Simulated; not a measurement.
**Na2WO4: 23Na nuclear quadrupole resonance**

Cell: a Materials Project structure (computed, not necessarily an observed phase).

Space group Fd-3m:1 (No. 227); a = 9.0749 Å.

```csv
site,Wyckoff,site symmetry,x,y,z
Na,16d,.-3m,0.1250,0.3750,0.8750
W,8a,-43m,0.7500,0.7500,0.2500
O,32e,.3m,0.8641,0.6359,0.1359
```

One atom of each set is listed; the run and its k-mesh use a cell of 14 atoms with edges of 6.42, 6.42, 6.42 Å.

Level of theory: DFT, PBE, plane waves and PAW, scalar-relativistic, 420 eV cutoff, Γ-centred 4×4×4 k-points, Fermi–Dirac smearing 0.02 eV.

23Na: I = 3/2, Q = 104.0 mb (year-2017 value). Static lattice, zero field.

**Question.** At which frequencies do the 23Na NQR lines lie?

**Answer.** For I = 3/2 there is one line, ν = (|C_Q|/2)(1 + η²/3)^½.

```
site  atoms  V_zz (10²¹ V/m²)  C_Q (MHz)     η  line frequencies (MHz)
  Na      4              0.94       2.37  0.00                    1.18
```

An axis of threefold or higher order runs through Na, so V_zz lies along it and η is zero.

A run of the calculation behind this (14 atoms in its input) needed 4.8 s (wall time) on one thread of AMD EPYC 9R45 (Zen 5). Launch command: `dft run input.yaml --threads 1 --pin off --max-ram 2560MiB --backend cpu --events-out ev --progress --plain --runs-dir out`. The host was shared, and the program was a development build.
